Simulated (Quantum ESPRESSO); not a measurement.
# SrNbO3 (Pm-3m) in Quantum ESPRESSO: notebook

The runs below take SrNbO3 through phonons, with PBEsol, LDA.

All numbers are computed with Quantum ESPRESSO 7.5; they aren't measurements. Logs are shortened: lines on timing, memory, paths and dates and some standing lists are left out, and cuts for length are marked.

### 1 The crystal as given

Symmetry: Pm-3m, No. 221, cubic system. Conventional cell: a = 4.070 Å, b = 4.070 Å, c = 4.070 Å, α = 90.00°, β = 90.00°, γ = 90.00°. Nb (site symmetry m-3m) is surrounded by 6 O at 2.03 Å. Sr (site symmetry m-3m) is surrounded by 12 O at 2.88 Å. Around O (site symmetry 4/mmm) lie 2 Nb at 2.03 Å.

The cell comes from a database or a generator and needn't be the stable form of this composition.

### 2 Phonons, PBEsol

File pw.in:

```
&CONTROL
  calculation = 'scf'
  prefix = 'pwscf'
  outdir = './tmp'
  pseudo_dir = './pseudo'
  tprnfor = .true.
  tstress = .true.
  disk_io = 'low'
/
&SYSTEM
  ibrav = 0
  nat = 5
  ntyp = 3
  ecutwfc = 45
  ecutrho = 360
  nbnd = 29
  occupations = 'smearing'
  smearing = 'mv'
  degauss = 0.00999582
/
&ELECTRONS
  conv_thr = 1d-09
  electron_maxstep = 120
  mixing_beta = 0.5
/
ATOMIC_SPECIES
Nb    92.9064 nb_pbesol_v1.uspp.F.UPF
Sr    87.6200 sr_pbesol_v1.uspp.F.UPF
O     15.9990 o_pbesol_v1.2.uspp.F.UPF
CELL_PARAMETERS angstrom
   4.0696897567    0.0000000000    0.0000000000
   0.0000000000    4.0696897567    0.0000000000
   0.0000000000    0.0000000000    4.0696897567
ATOMIC_POSITIONS crystal
Nb     0.0000000000    0.0000000000    0.0000000000
Sr     0.5000000000    0.5000000000    0.5000000000
O      0.5000000000    0.0000000000    0.0000000000
O      0.0000000000    0.0000000000    0.5000000000
O      0.0000000000    0.5000000000    0.0000000000
K_POINTS automatic
7 7 7 0 0 0
```

File relax.in:

```
&CONTROL
  calculation = 'vc-relax'
  prefix = 'pwscf'
  outdir = './tmp'
  pseudo_dir = './pseudo'
  tprnfor = .true.
  tstress = .true.
  disk_io = 'low'
  nstep = 40
  forc_conv_thr = 0.0001
  etot_conv_thr = 1d-06
/
&SYSTEM
  ibrav = 0
  nat = 5
  ntyp = 3
  ecutwfc = 45
  ecutrho = 360
  nbnd = 29
  occupations = 'smearing'
  smearing = 'mv'
  degauss = 0.00999582
/
&ELECTRONS
  conv_thr = 1d-09
  electron_maxstep = 120
  mixing_beta = 0.5
/
&IONS
  ion_dynamics = 'bfgs'
/
&CELL
  cell_dynamics = 'bfgs'
  press = 0
  press_conv_thr = 0.2
/
ATOMIC_SPECIES
Nb    92.9064 nb_pbesol_v1.uspp.F.UPF
Sr    87.6200 sr_pbesol_v1.uspp.F.UPF
O     15.9990 o_pbesol_v1.2.uspp.F.UPF
CELL_PARAMETERS angstrom
   4.0696897567    0.0000000000    0.0000000000
   0.0000000000    4.0696897567    0.0000000000
   0.0000000000    0.0000000000    4.0696897567
ATOMIC_POSITIONS crystal
Nb     0.0000000000    0.0000000000    0.0000000000
Sr     0.5000000000    0.5000000000    0.5000000000
O      0.5000000000    0.0000000000    0.0000000000
O      0.0000000000    0.0000000000    0.5000000000
O      0.0000000000    0.5000000000    0.0000000000
K_POINTS automatic
7 7 7 0 0 0
```

File scf2.in:

```
&CONTROL
  calculation = 'scf'
  prefix = 'pwscf'
  outdir = './tmp'
  pseudo_dir = './pseudo'
  tprnfor = .true.
  tstress = .true.
  disk_io = 'low'
/
&SYSTEM
  ibrav = 0
  nat = 5
  ntyp = 3
  ecutwfc = 45
  ecutrho = 360
  nbnd = 29
  occupations = 'smearing'
  smearing = 'mv'
  degauss = 0.00999582
/
&ELECTRONS
  conv_thr = 1d-13
  electron_maxstep = 120
  mixing_beta = 0.5
  startingpot = 'file'
  startingwfc = 'file'
/
ATOMIC_SPECIES
Nb    92.9064 nb_pbesol_v1.uspp.F.UPF
Sr    87.6200 sr_pbesol_v1.uspp.F.UPF
O     15.9990 o_pbesol_v1.2.uspp.F.UPF
CELL_PARAMETERS angstrom
   4.0167179018    0.0000000000    0.0000000000
   0.0000000000    4.0167179018    0.0000000000
   0.0000000000    0.0000000000    4.0167179018
ATOMIC_POSITIONS crystal
Nb     0.0000000000    0.0000000000    0.0000000000
Sr     0.5000000000    0.5000000000    0.5000000000
O      0.5000000000    0.0000000000    0.0000000000
O      0.0000000000    0.0000000000    0.5000000000
O      0.0000000000    0.5000000000    0.0000000000
K_POINTS automatic
7 7 7 0 0 0
```

File ph.in:

```
phonons of SrNbO3
&INPUTPH
  prefix = 'pwscf'
  outdir = './tmp'
  tr2_ph = 1d-18
  fildyn = 'dyn'
  niter_ph = 90
  alpha_mix(1) = 0.4
/
0.0000000000 0.0000000000 0.0000000000
```

File dynmat.in:

```
&INPUT
  fildyn = 'dyn'
  asr = 'crystal'
  filout = 'dynmat.disp'
  fileig = 'dynmat.eig'
/
```

Potentials or basis: GBRV 1.5 PBEsol.

Run with:

```
OMP_NUM_THREADS=1 pw.x -in pw.in > pw.out
OMP_NUM_THREADS=1 pw.x -in relax.in > relax.out
OMP_NUM_THREADS=1 pw.x -in scf2.in > scf2.out
OMP_NUM_THREADS=1 ph.x -in ph.in > ph.out
OMP_NUM_THREADS=1 dynmat.x -in dynmat.in > dynmat.out
```

pw.out:

```text
This program is part of the open-source Quantum ESPRESSO suite
     for quantum simulation of materials; please cite
[... 9 lines left out ...]
     --------------------
     sticks:   dense  smooth     PW     G-vecs:    dense   smooth      PW
     Sum        1693     853    249                52515    18613    2969

     Using Slab Decomposition

     bravais-lattice index     =            0
     lattice parameter (alat)  =       7.6906  a.u.
     unit-cell volume          =     454.8629 (a.u.)^3
     number of atoms/cell      =            5
     number of atomic types    =            3
     number of electrons       =        41.00
     number of Kohn-Sham states=           29
     kinetic-energy cutoff     =      45.0000  Ry
     charge density cutoff     =     360.0000  Ry
     scf convergence threshold =      1.0E-09
     mixing beta               =       0.5000
     number of iterations used =            8  plain     mixing
     Exchange-correlation= SLA  PW   PSX  PSC
                           (   1   4  10   8   0   0   0)

     celldm(1)=   7.690599  celldm(2)=   0.000000  celldm(3)=   0.000000
     celldm(4)=   0.000000  celldm(5)=   0.000000  celldm(6)=   0.000000

     crystal axes: (cart. coord. in units of alat)
               a(1) = (   1.000000   0.000000   0.000000 )
               a(2) = (   0.000000   1.000000   0.000000 )
               a(3) = (   0.000000   0.000000   1.000000 )

     reciprocal axes: (cart. coord. in units 2 pi/alat)
               b(1) = (  1.000000  0.000000  0.000000 )
               b(2) = (  0.000000  1.000000  0.000000 )
               b(3) = (  0.000000  0.000000  1.000000 )

     PseudoPot. # 1 for Nb read from file:
     nb_pbesol_v1.uspp.F.UPF
     Pseudo is Ultrasoft + core correction, Zval = 13.0
     Generated by new atomic code, or converted to UPF format
     Using radial grid of  887 points,  6 beta functions with:
                l(1) =   0
                l(2) =   0
                l(3) =   1
                l(4) =   1
                l(5) =   2
                l(6) =   2
     Q(r) pseudized with  6 coefficients,  rinner =    1.000   1.000   1.000
                                                       1.000   1.000

     PseudoPot. # 2 for Sr read from file:
     sr_pbesol_v1.uspp.F.UPF
     Pseudo is Ultrasoft + core correction, Zval = 10.0
     Generated by new atomic code, or converted to UPF format
     Using radial grid of  883 points,  6 beta functions with:
                l(1) =   0
                l(2) =   0
                l(3) =   1
                l(4) =   1
                l(5) =   2
                l(6) =   2
     Q(r) pseudized with  6 coefficients,  rinner =    1.400   1.400   1.400
                                                       1.400   1.400

     PseudoPot. # 3 for O  read from file:
     o_pbesol_v1.2.uspp.F.UPF
     Pseudo is Ultrasoft + core correction, Zval =  6.0
     Generated by new atomic code, or converted to UPF format
     Using radial grid of  737 points,  5 beta functions with:
                l(1) =   0
                l(2) =   0
                l(3) =   1
                l(4) =   1
                l(5) =   2
     Q(r) pseudized with  8 coefficients,  rinner =    0.900   0.900   0.900
                                                       0.900   0.900

     atomic species   valence    mass     pseudopotential
     Nb               13.00    92.90640     Nb( 1.00)
     Sr               10.00    87.62000     Sr( 1.00)
     O                 6.00    15.99900     O ( 1.00)

     48 Sym. Ops., with inversion, found

   Cartesian axes

     site n.     atom                  positions (alat units)
         1        Nb     tau(   1) = (   0.0000000   0.0000000   0.0000000  )
         2        Sr     tau(   2) = (   0.5000000   0.5000000   0.5000000  )
         3        O      tau(   3) = (   0.5000000   0.0000000   0.0000000  )
         4        O      tau(   4) = (   0.0000000   0.0000000   0.5000000  )
         5        O      tau(   5) = (   0.0000000   0.5000000   0.0000000  )

     number of k points=    20  Marzari-Vanderbilt smearing, width (Ry)=  0.0100
                       cart. coord. in units 2pi/alat
        k(    1) = (   0.0000000   0.0000000   0.0000000), wk =   0.0058309
        k(    2) = (   0.0000000   0.0000000   0.1428571), wk =   0.0349854
        k(    3) = (   0.0000000   0.0000000   0.2857143), wk =   0.0349854
        k(    4) = (   0.0000000   0.0000000   0.4285714), wk =   0.0349854
        k(    5) = (   0.0000000   0.1428571   0.1428571), wk =   0.0699708
        k(    6) = (   0.0000000   0.1428571   0.2857143), wk =   0.1399417
[... 12 lines left out ...]
        k(   19) = (   0.2857143   0.4285714   0.4285714), wk =   0.1399417
        k(   20) = (   0.4285714   0.4285714   0.4285714), wk =   0.0466472

     Dense  grid:    52515 G-vectors     FFT dimensions: (  48,  48,  48)

     Smooth grid:    18613 G-vectors     FFT dimensions: (  36,  36,  36)

     Check: negative core charge=   -0.000002

     Initial potential from superposition of free atoms

     starting charge      40.9667, renormalised to      41.0000

     negative rho (up, down):  6.391E-02 0.000E+00
     Starting wfcs are   38 randomized atomic wfcs

     Self-consistent Calculation

     iteration #  1     ecut=    45.00 Ry     beta= 0.50
     Davidson diagonalization with overlap
     ethr =  1.00E-02,  avg # of iterations =  2.1

     negative rho (up, down):  6.414E-02 0.000E+00

     total energy              =    -284.59544049 Ry
     estimated scf accuracy    <       1.85905401 Ry

     iteration #  2     ecut=    45.00 Ry     beta= 0.50
     Davidson diagonalization with overlap
     ethr =  4.53E-03,  avg # of iterations =  2.7

     negative rho (up, down):  6.474E-02 0.000E+00

     total energy              =    -285.06677941 Ry
     estimated scf accuracy    <       1.21876486 Ry

     iteration #  3     ecut=    45.00 Ry     beta= 0.50
     Davidson diagonalization with overlap
     ethr =  2.97E-03,  avg # of iterations =  2.0

     negative rho (up, down):  6.563E-02 0.000E+00

     total energy              =    -285.29999965 Ry
     estimated scf accuracy    <       0.02120567 Ry

     iteration #  4     ecut=    45.00 Ry     beta= 0.50
     Davidson diagonalization with overlap
     ethr =  5.17E-05,  avg # of iterations =  4.2
[... 64 lines left out ...]
     negative rho (up, down):  6.620E-02 0.000E+00

     total energy              =    -285.30356097 Ry
     estimated scf accuracy    <          3.2E-09 Ry

     iteration # 12     ecut=    45.00 Ry     beta= 0.50
     Davidson diagonalization with overlap
     ethr =  7.80E-12,  avg # of iterations =  4.1

     negative rho (up, down):  6.620E-02 0.000E+00

     total energy              =    -285.30356097 Ry
     estimated scf accuracy    <          1.3E-09 Ry

     iteration # 13     ecut=    45.00 Ry     beta= 0.50
     Davidson diagonalization with overlap
     ethr =  3.27E-12,  avg # of iterations =  2.0

     negative rho (up, down):  6.620E-02 0.000E+00

     End of self-consistent calculation

          k = 0.0000 0.0000 0.0000 (  2325 PWs)   bands (ev):

   -43.5381 -23.2646 -19.7446 -19.7446 -19.7446  -7.2455  -6.6986  -6.6986
    -5.2540  -5.2540  -5.2540   7.4039   7.4039   7.4039   8.4812   8.4812
     8.4812   9.1148   9.1148   9.1148  11.8974  11.8974  11.8974  14.5788
    14.8068  14.8068  15.9009  15.9009  17.9729

          k = 0.0000 0.0000 0.1429 (  2325 PWs)   bands (ev):

   -43.5378 -23.2628 -19.7699 -19.7436 -19.7436  -7.2548  -6.6935  -6.6134
    -5.2495  -5.2495  -5.1564   7.0808   7.3662   7.3662   8.2311   8.2311
     8.3395   8.5025   9.0359   9.0359  11.9451  12.4158  12.4158  14.9824
    15.1108  15.1170  15.9056  16.6212  17.8141

          k = 0.0000 0.0000 0.2857 (  2316 PWs)   bands (ev):

   -43.5371 -23.2588 -19.8256 -19.7415 -19.7415  -7.3625  -6.6819  -6.2823
    -5.2394  -5.2394  -4.9653   6.1514   7.2848   7.2848   7.6895   7.7584
     7.7584   8.0521   8.9487   8.9487  12.0583  13.4650  13.4650  15.6710
    15.7687  15.9433  16.1624  17.4660  17.9420

          k = 0.0000 0.0000 0.4286 (  2324 PWs)   bands (ev):

   -43.5366 -23.2557 -19.8696 -19.7397 -19.7397  -7.4675  -6.6726  -5.9480
    -5.2312  -5.2312  -4.8316   5.3111   7.2380   7.2380   7.3137   7.4314
     7.4314   7.8456   8.9045   8.9045  12.1564  14.3094  14.3094  15.9000
    16.2672  16.3874  17.1923  17.3592  18.2954

          k = 0.0000 0.1429 0.1429 (  2323 PWs)   bands (ev):
[... 90 lines left out ...]
          k = 0.2857 0.2857 0.4286 (  2325 PWs)   bands (ev):

   -43.5346 -23.2399 -19.8678 -19.8215 -19.8206  -6.6594  -6.2187  -6.1737
    -5.3378  -5.1066  -4.9890   5.3020   5.7580   6.1232   6.1747   6.2296
     6.6307   8.8274   8.9632   9.2072  14.3405  14.7914  14.8851  16.9023
    16.9805  17.1428  17.7332  18.4094  19.1176

          k = 0.2857 0.4286 0.4286 (  2324 PWs)   bands (ev):

   -43.5340 -23.2358 -19.8666 -19.8666 -19.8191  -6.3955  -6.1479  -6.1037
    -5.3527  -5.1519  -5.0824   5.2350   5.4041   5.6263   6.0992   6.1484
     6.3749   9.0429   9.0739   9.4457  14.8826  14.9072  15.3415  16.4542
    16.9525  17.0211  18.0111  18.6958  19.1629

          k = 0.4286 0.4286 0.4286 (  2326 PWs)   bands (ev):

   -43.5335 -23.2321 -19.8648 -19.8644 -19.8644  -6.0817  -5.9560  -5.9560
    -5.3795  -5.3795  -5.2679   5.2407   5.2407   5.5790   5.8182   5.9031
     5.9031   9.4177   9.4177   9.4899  15.3050  15.4222  15.4222  16.3107
    16.3107  16.4291  18.5915  18.5915  18.6092

     the Fermi energy is    12.9770 ev

!    total energy              =    -285.30356097 Ry
     estimated scf accuracy    <          2.5E-10 Ry
     smearing contrib. (-TS)   =       0.00003337 Ry
     internal energy E=F+TS    =    -285.30359434 Ry

     The total energy is F=E-TS. E is the sum of the following terms:
     one-electron contribution =     -68.22215884 Ry
     hartree contribution      =      56.73901753 Ry
     xc contribution           =     -58.15542985 Ry
     ewald contribution        =    -215.66502317 Ry

     convergence has been achieved in  13 iterations

     negative rho (up, down):  6.620E-02 0.000E+00

     Forces acting on atoms (cartesian axes, Ry/au):

     atom    1 type  1   force =     0.00000000    0.00000000    0.00000000
     atom    2 type  2   force =     0.00000000    0.00000000    0.00000000
     atom    3 type  3   force =     0.00000000    0.00000000    0.00000000
     atom    4 type  3   force =     0.00000000    0.00000000    0.00000000
     atom    5 type  3   force =     0.00000000    0.00000000    0.00000000

     Total force =     0.000000     Total SCF correction =     0.000000

     Computing stress (Cartesian axis) and pressure

     negative rho (up, down):  6.620E-02 0.000E+00
          total   stress  (Ry/bohr**3)                   (kbar)     P=      -68.01
  -0.00046233   0.00000000   0.00000000          -68.01        0.00        0.00
   0.00000000  -0.00046233   0.00000000            0.00      -68.01        0.00
   0.00000000   0.00000000  -0.00046233            0.00        0.00      -68.01

=------------------------------------------------------------------------------=
   JOB DONE.
=------------------------------------------------------------------------------=
```

Run time: 46 min. Hardware: 1 thread of Intel Xeon at 2.50GHz (Skylake/Cascade Lake), shared host; peak memory 0.25 GiB.

Results:

* Free energy: -3881.8066 eV
* Relaxed volume: 12.96 Å³/atom
* Relaxed cell: a = 4.017 Å, b = 4.017 Å, c = 4.017 Å, α = 90.00°, β = 90.00°, γ = 90.00°
* Space group after relaxing (to 0.05 Å): Pm-3m (No. 221)
* Pressure after relaxing: 0.0 GPa
* Band gap on the k mesh: none (metal or under the smearing width)
* Highest phonon frequency at Γ: 624 cm⁻¹

Step by step:
```csv
step,energy change (eV),largest force (eV/Å),pressure (GPa),volume (Å³)
1,0.0000,0.0000,-6.80,67.40
2,-0.0564,0.0000,-0.83,65.09
3,-0.0572,0.0000,0.06,64.79
4,-0.0572,0.0000,0.00,64.81
```

Final structure:
```xyz
5
Lattice="4.0167 0.0000 0.0000 0.0000 4.0167 0.0000 0.0000 0.0000 4.0167" Properties=species:S:1:pos:R:3 pbc="T T T"
Nb    0.0000    0.0000    0.0000
Sr    2.0084    2.0084    2.0084
O     2.0084    0.0000    0.0000
O     0.0000    0.0000    2.0084
O     0.0000    2.0084    0.0000
```

Phonon frequencies in cm⁻¹ (negative: imaginary):
```tsv
q point	frequencies
(0.000, 0.000, 0.000)	6 6 6 91 91 91 295 295 295 362 362 362 624 624 624
```

Optical modes at Γ, degenerate ones joined:
| cm⁻¹ | components | symmetry | active in |
| --- | --- | --- | --- |
| 91 | 3 | T1u | IR |
| 295 | 3 | T2u | silent |
| 362 | 3 | T1u | IR |
| 624 | 3 | T1u | IR |

Caveat: the mesh is thin for the phonons of a metal; an odd number of electrons without spin polarisation forces a metal; a magnetic or distorted state may lie lower.

(Continued in part 2 of 2.)
